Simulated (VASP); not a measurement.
# H15O8 (a cell with a defect) in VASP: notebook

The runs below take H15O8 (a cell with a defect) through single point, with PBE+D3(BJ).

Program: VASP 6.6.1. These are calculated values, not measurements. Logs are shortened: lines on timing, memory, paths and dates and some standing lists are left out, and cuts for length are marked.

**1. The structure**

The cell holds a defect, 23 atoms: a = 4.678 Å, b = 4.678 Å, c = 6.803 Å, α = 90.00°, β = 90.00°, γ = 90.00°.

**2. Single point, PBE+D3(BJ)**

INCAR reads:

```
SYSTEM = H15O8
  PREC = Accurate
  ENCUT = 520
  EDIFF = 1E-6
  ISMEAR = -1
  SIGMA = 0.05
  LREAL = Auto
  LASPH = .True.
  NELM = 100
  ALGO = Normal
  ISIF = 2
  LWAVE = .False.
  LCHARG = .False.
  GGA = PE
  IVDW = 12
  NBANDS = 48
```

KPOINTS reads:

```
Automatic mesh
0
Gamma
  2 2 2
  0 0 0
```

POSCAR reads:

```
H15O8
1.0
    4.6779000000      0.0000000000      0.0000000000
    0.0000000000      4.6779000000      0.0000000000
    0.0000000000      0.0000000000      6.8029000000
H O
15 8
Direct
    0.1138117531      0.1996408645      0.4198650575
    0.3773274332      0.2414758759     -0.0658983669
    0.4738451014      0.3513969944      0.6351996942
    0.2859188952      0.0455973834      0.1257257934
    0.4862010731      0.8278501037      0.6690676035
    0.6134162765      0.7742576797      0.2449249585
    0.7626499070     -0.0680861070      0.5384321392
    0.0021163343     -0.0617157271      0.8071410722
    0.2217661771      0.5505889395      0.7007011716
    0.1615896022      0.8583124906      0.3389583854
   -0.1336069604      0.4466961671      0.3884519837
    0.0866200646      0.3566771415      0.9501977098
    0.7124778212      0.0740930760      0.8973085008
   -0.0053229013      0.5027897133      1.1377059783
    0.5858397999      0.6198935420      0.0561084243
    0.0267000150      0.0020735800      0.3345926002
    0.0450629556      0.4574274781      0.4565111938
    0.0483336540      0.5649116056      0.0059533434
   -0.1197118365      0.0807841125      0.8155492511
    0.4267940743      0.5001389512      0.7368622205
    0.4482780735      0.0620791381      0.9932381778
    0.5412043866     -0.0329421322      0.5528377604
    0.5552277731      0.5895166635      0.1852298285
```

Potentials or basis: VASP PAW PBE potentials, release 64 (H, O).

On the command line:

```bash
$ cat potpaw_PBE.64/H/POTCAR potpaw_PBE.64/O/POTCAR > POTCAR
$ mpirun -np 1 vasp_std > vasp.out
```

OUTCAR:

```text
SYSTEM = H15O8
   PREC = Accurate
   ENCUT = 520
   EDIFF = 1E-6
   ISMEAR = -1
   LREAL = Auto
   LASPH = .True.
   NELM = 100
   ISIF = 2
   GGA = PE
   IVDW = 12
 IVDW          = 12

 ion  position               nearest neighbor table
   1  0.114  0.200  0.420-  16 1.16  17 1.27
   2  0.377  0.241  0.934-  21 0.99
   3  0.474  0.351  0.635-  20 1.01
   4  0.286  0.046  0.126-  21 1.18
   5  0.486  0.828  0.669-  22 1.06
   6  0.613  0.774  0.245-  23 0.99
   7  0.763  0.932  0.538-  22 1.05
   8  0.002  0.938  0.807-  19 0.88
   9  0.222  0.551  0.701-  20 1.02
  10  0.162  0.858  0.339-  16 0.92
  11  0.866  0.447  0.388-  17 0.96
  12  0.087  0.357  0.950-  18 1.06
  13  0.712  0.074  0.897-  19 0.96  21 1.40
  14  0.995  0.503  0.138-  18 0.98
  15  0.586  0.620  0.056-  23 0.90
  16  0.027  0.002  0.335-  10 0.92   1 1.16
  17  0.045  0.457  0.457-  11 0.96   1 1.27
  18  0.048  0.565  0.006-  14 0.98  12 1.06
  19  0.880  0.081  0.816-   8 0.88  13 0.96
  20  0.427  0.500  0.737-   3 1.01   9 1.02
  21  0.448  0.062  0.993-   2 0.99   4 1.18  13 1.40
  22  0.541  0.967  0.553-   7 1.05   5 1.06
  23  0.555  0.590  0.185-  15 0.90   6 0.99

  LATTYP: Found a simple tetragonal cell.
 ALAT       =     4.6779000000
 C/A-ratio  =     1.4542636653

  Lattice vectors:

 A1 = (   4.6779000000,   0.0000000000,   0.0000000000)
 A2 = (   0.0000000000,   4.6779000000,   0.0000000000)
 A3 = (   0.0000000000,   0.0000000000,   6.8029000000)

Analysis of symmetry for initial positions (statically):
=====================================================================
 Subroutine PRICEL returns:
 Original cell was already a primitive cell.

 Routine SETGRP: Setting up the symmetry group for a
 simple tetragonal supercell.

 Subroutine GETGRP returns: Found  1 space group operations
 (whereof  1 operations were pure point group operations)
 out of a pool of 16 trial point group operations.

The static configuration has the point symmetry C_1 .

Analysis of symmetry for dynamics (positions and initial velocities):
=====================================================================
 Subroutine PRICEL returns:
 Original cell was already a primitive cell.

 Routine SETGRP: Setting up the symmetry group for a
 simple tetragonal supercell.

 Subroutine GETGRP returns: Found  1 space group operations
 (whereof  1 operations were pure point group operations)
 out of a pool of 16 trial point group operations.

The dynamic configuration has the point symmetry C_1 .

 Subroutine INISYM returns: Found  1 space group operations
 (whereof  1 operations are pure point group operations),
 and found     1 'primitive' translations

----------------------------------------------------------------------------------------

                                     Primitive cell

  volume of cell :     148.8661

  direct lattice vectors                    reciprocal lattice vectors
     4.677900000  0.000000000  0.000000000     0.213771137  0.000000000  0.000000000
     0.000000000  4.677900000  0.000000000     0.000000000  0.213771137  0.000000000
     0.000000000  0.000000000  6.802900000     0.000000000  0.000000000  0.146996134

  length of vectors
     4.677900000  4.677900000  6.802900000     0.213771137  0.213771137  0.146996134

  position of ions in fractional coordinates (direct lattice)
     0.113811753  0.199640864  0.419865057
     0.377327433  0.241475876  0.934101633
     0.473845101  0.351396994  0.635199694
     0.285918895  0.045597383  0.125725793
     0.486201073  0.827850104  0.669067603
     0.613416276  0.774257680  0.244924959
[... 15 lines left out ...]
     0.541204387  0.967057868  0.552837760
     0.555227773  0.589516663  0.185229828

  ion indices of the primitive-cell ions
   primitive index   ion index
                 1           1
                 2           2
                 3           3
                 4           4
                 5           5
                 6           6
[... 15 lines left out ...]
                22          22
                23          23

----------------------------------------------------------------------------------------

 KPOINTS: Automatic mesh

Automatic generation of k-mesh.
 Grid dimensions read from file:
 generate k-points for:    2    2    2

 Generating k-lattice:

  Cartesian coordinates                     Fractional coordinates (reciprocal lattice)
     0.106885568  0.000000000  0.000000000     0.500000000  0.000000000  0.000000000
     0.000000000  0.106885568  0.000000000     0.000000000  0.500000000  0.000000000
     0.000000000  0.000000000  0.073498067     0.000000000  0.000000000  0.500000000

  Length of vectors
     0.106885568  0.106885568  0.073498067

  Shift w.r.t. Gamma in fractional coordinates (k-lattice)
     0.000000000  0.000000000  0.000000000

 Subroutine IBZKPT returns following result:
 ===========================================

 Found      8 irreducible k-points:

 Following reciprocal coordinates:
            Coordinates               Weight
  0.000000  0.000000  0.000000      1.000000
  0.500000  0.000000  0.000000      1.000000
  0.000000  0.500000  0.000000      1.000000
  0.500000  0.500000  0.000000      1.000000
  0.000000  0.000000  0.500000      1.000000
  0.500000  0.000000  0.500000      1.000000
  0.000000  0.500000  0.500000      1.000000
  0.500000  0.500000  0.500000      1.000000
   k-points           NKPTS =      8   k-points in BZ     NKDIM =      8   number of bands    NBANDS=     48
   number of dos      NEDOS =    301   number of ions     NIONS =     23
   total plane-waves  NPLWV =  69984
   dimension x,y,z NGX =    36 NGY =   36 NGZ =   54
   dimension x,y,z NGXF=    72 NGYF=   72 NGZF=  108
   ions per type =              15   8
   NGX,Y,Z   is equivalent  to a cutoff of  12.79, 12.79, 13.20 a.u.
   NGXF,Y,Z  is equivalent  to a cutoff of  25.59, 25.59, 26.39 a.u.
 SYSTEM =  H15O8
   PREC   = accura    normal or accurate (medium, high low for compatibility)
   ISTART =      0    job   : 0-new  1-cont  2-samecut
   ICHARG =      2    charge: 1-file 2-atom 10-const
   ISPIN  =      1    spin polarized calculation?
   LNONCOLLINEAR =      F non collinear calculations
   LSORBIT =      F    spin-orbit coupling
   LASPH  =      T    aspherical Exc in radial PAW
   ENCUT  =  520.0 eV  38.22 Ry    6.18 a.u.   8.70  8.70 12.65*2*pi/ulx,y,z
   NELM   =    100;   NELMIN=  2; NELMDL= -5     # of ELM steps
   EDIFF  = 0.1E-05   stopping-criterion for ELM
   LREAL  =      T    real-space projection
   EDIFFG = 0.1E-04   stopping-criterion for IOM
   NSW    =      0    number of steps for IOM
   IBRION =     -1    ionic relax: 0-MD 1-quasi-New 2-CG
   NFREE  =      0    steps in history (QN), initial steepest desc. (CG)
   ISIF   =      2    stress and relaxation
   ISYM   =      2    0-nonsym 1-usesym 2-fastsym
   POTIM  = 0.5000    time-step for ionic-motion
   TEBEG  =    0.0;   TEEND  =   0.0 temperature during run
   PSTRESS=    0.0 pullay stress
   NELECT =      63.0000    total number of electrons
   NUPDOWN=      -1.0000    fix difference up-down
   EMIN   =  10.00;   EMAX   =-10.00  energy-range for DOS
   EFERMI =   0.00;   METHOD = LEGACY
   ISMEAR =    -1;   SIGMA  =   0.05  broadening in eV -4-tet -1-fermi 0-gaus
   EFERMI_NEDOS =   21; number of points for ismear=-14 and -15
   IALGO  =     38    algorithm
   IMIX   =      4    mixing-type and parameters
     AMIX     =   0.40;   BMIX     =  1.00
     AMIX_MAG =   1.60;   BMIX_MAG =  1.00
  volume/ion in A,a.u.               =       6.47        43.68
  Fermi-wavevector in a.u.,A,eV,Ry     =   1.229107  2.322675 20.554376  1.510704
  Thomas-Fermi vector in A             =   2.364007
   LORBIT       =      0    0 simple, 1 ext, 2 COOP (PROOUT), +10 PAW based schemes
   GGA     = PE    functional components
   LHFCALC =     F    Hartree Fock is set to
   AEXX    =    0.0000 exact exchange contribution
   IVDW    =    12    specifies the selected vdW correction
   LEPSILON=     F    determine dielectric tensor
   LRPA    =     F    only Hartree local field effects (RPA)
 non-spin polarized calculation
  energy-cutoff  :      520.00
  volume of cell :      148.87
 maximum number of plane-waves:      4041
 NGX is ok and might be reduce to    36
   NGX = 17   NGY = 17   NGZ = 25

 number of electron      63.0000002 magnetization

 Free energy of the ion-electron system (eV)
  ---------------------------------------------------
  ext. energy  EPLUGINS =         0.00000000
  ---------------------------------------------------
  free energy    TOTEN  =      -106.11024701 eV

  energy without entropy =     -106.02317635  energy(sigma->0) =     -106.06671168

 E-fermi :  -1.3301     XC(G=0):  -8.9708

 val. band max:       -1.3369396402   @ k =   0.5000   0.0000   0.0000
 cond. band min:      -1.3117712908   @ k =   0.5000   0.0000   0.5000
 fundamental gap:      0.0251683494
 Fermi energy:        -1.3301136127

 k-point     1 :       0.0000    0.0000    0.0000
  band No.  band energies     occupation
      1     -21.5061      2.00000
      2     -20.8693      2.00000
      3     -20.5250      2.00000
      4     -20.2342      2.00000
      5     -19.9955      2.00000
      6     -19.6007      2.00000
[... 35 lines left out ...]
     42       9.8906      0.00000
     43      10.3880      0.00000

 k-point     2 :       0.5000    0.0000    0.0000
  band No.  band energies     occupation
      1     -21.1464      2.00000
      2     -20.8350      2.00000
      3     -20.7712      2.00000
      4     -20.3060      2.00000
      5     -20.0998      2.00000
      6     -19.5842      2.00000
[... 265 lines left out ...]
     42      10.1130      0.00000
     43      10.2231      0.00000

 k-point     8 :       0.5000    0.5000    0.5000
  band No.  band energies     occupation
      1     -20.9987      2.00000
      2     -20.8770      2.00000
      3     -20.6121      2.00000
      4     -20.1665      2.00000
      5     -20.0534      2.00000
      6     -19.7156      2.00000
[... 35 lines left out ...]
     42       9.7971      0.00000
     43      10.0717      0.00000
 [bands above 43 left out]

------------------------ aborting loop because EDIFF is reached ----------------------------------------

 Edisp (eV)   -1.27054

 E8    (eV) :    -0.2650

  FORCE on cell =-STRESS in cart. coord.  units (eV):
  Direction    XX          YY          ZZ          XY          YZ          ZX
  --------------------------------------------------------------------------------------
  -------------------------------------------------------------------------------------
  Total       7.19667     7.13254     5.85124    -3.37052    -1.51064     0.96023
  in kB      77.45442    76.76420    62.97421   -36.27533   -16.25836    10.33450
  external pressure =       72.40 kB  Pullay stress =        0.00 kB

 VOLUME and BASIS-vectors are now :
 -----------------------------------------------------------------------------
  energy-cutoff  :      520.00
  volume of cell :      148.87
      direct lattice vectors                 reciprocal lattice vectors
     4.677900000  0.000000000  0.000000000     0.213771137  0.000000000  0.000000000
     0.000000000  4.677900000  0.000000000     0.000000000  0.213771137  0.000000000
     0.000000000  0.000000000  6.802900000     0.000000000  0.000000000  0.146996134

 POSITION                                       TOTAL-FORCE (eV/Angst)
 -----------------------------------------------------------------------------------
      0.53240      0.93390      2.85630        -0.871655      0.151787     -0.468060
      1.76510      1.12960      6.35460         0.764628      0.010776     -0.295851
      2.21660      1.64380      4.32120         0.143678      0.293937      0.406995
      1.33750      0.21330      0.85530         2.381426      0.072390     -2.708084
      2.27440      3.87260      4.55160         0.817615      0.763130     -1.755609
      2.86950      3.62190      1.66620        -0.149999     -0.461407     -0.011001
[... 15 lines left out ...]
      2.53170      4.52380      3.76090         1.266633     -0.949279      0.655162
      2.59730      2.75770      1.26010        -0.230375     -0.155251      5.390224
 -----------------------------------------------------------------------------------
    total drift:                                0.002796      0.003539      0.003064

  FREE ENERGIE OF THE ION-ELECTRON SYSTEM (eV)
  ---------------------------------------------------
  free  energy   TOTEN  =      -107.3807854167 eV

  energy  without entropy=     -107.2937147530  energy(sigma->0) =     -107.33725008
```

Run time: 84 s. Hardware: 1 thread of Intel Xeon Platinum 8488C (Sapphire Rapids), shared host; peak memory 0.26 GiB.

What came out:

| Quantity | Value |
| --- | --- |
| Free energy | -107.3808 eV |
| Pressure | 7.2 GPa |
| Largest force | 6.390 eV/Å |
| Band gap on the k mesh | none (metal or under the smearing width) |
| Dispersion energy per atom | -0.055 eV |

Forces on the atoms (eV/Å):
```
H   -0.872  0.152 -0.468
H    0.765  0.011 -0.296
H    0.144  0.294  0.407
H    2.381  0.072 -2.708
H    0.818  0.763 -1.756
H   -0.150 -0.461 -0.011
H   -2.363  0.598 -0.142
H    3.529 -5.178  0.442
H    1.155 -0.822 -0.046
H    2.207 -2.708  0.673
H   -1.303  0.169 -0.283
H   -1.386  2.301  0.175
H   -0.685 -1.069  1.322
H    0.011  0.491  0.523
H    0.547  0.571 -4.740
O   -1.303  1.886 -0.650
O    1.256  0.452  0.538
O    0.369 -2.573 -0.697
O   -0.733  6.183 -1.437
O   -1.198 -0.074 -0.443
O   -4.224  0.048  3.552
O    1.267 -0.949  0.655
O   -0.230 -0.155  5.390
```

Stress tensor (GPa, compression positive):
```
 7.75 -3.63  1.03
-3.63  7.68 -1.63
 1.03 -1.63  6.30
```

Levels at points of the mesh, in eV from the Fermi level:
```tsv
k point	band 28	band 29	band 30	band 31	band 32	band 33	band 34	band 35	band 36	band 37
(0.00, 0.00, 0.00)	-0.93	-0.43	-0.22	-0.15	0.06	4.66	7.57	8.14	8.47	9.20
(0.50, 0.00, 0.00)	-0.96	-0.66	-0.27	-0.19	-0.01	6.57	7.36	7.57	8.80	9.29
(0.00, 0.50, 0.00)	-0.97	-0.61	-0.24	-0.20	-0.02	6.32	6.99	8.22	8.57	9.31
(0.50, 0.50, 0.00)	-1.01	-0.65	-0.60	-0.13	-0.05	7.07	7.59	8.19	8.77	9.00
(0.00, 0.00, 0.50)	-1.04	-0.46	-0.32	-0.06	-0.02	5.99	6.06	8.44	8.67	9.59
(0.50, 0.00, 0.50)	-0.99	-0.66	-0.33	-0.15	0.02	6.77	7.47	7.94	8.33	9.00
(0.00, 0.50, 0.50)	-0.94	-0.64	-0.23	-0.18	-0.03	6.87	7.23	8.01	8.12	9.17
(0.50, 0.50, 0.50)	-0.97	-0.67	-0.61	-0.14	-0.05	7.01	7.87	8.17	8.71	9.06
```

Caveat: the k mesh is coarse (spacing up to 0.67 Å⁻¹), so the values aren't converged; an odd number of electrons without spin polarisation forces a metal; a magnetic or distorted state may lie lower.

(Part 1 of 2 ends here.)
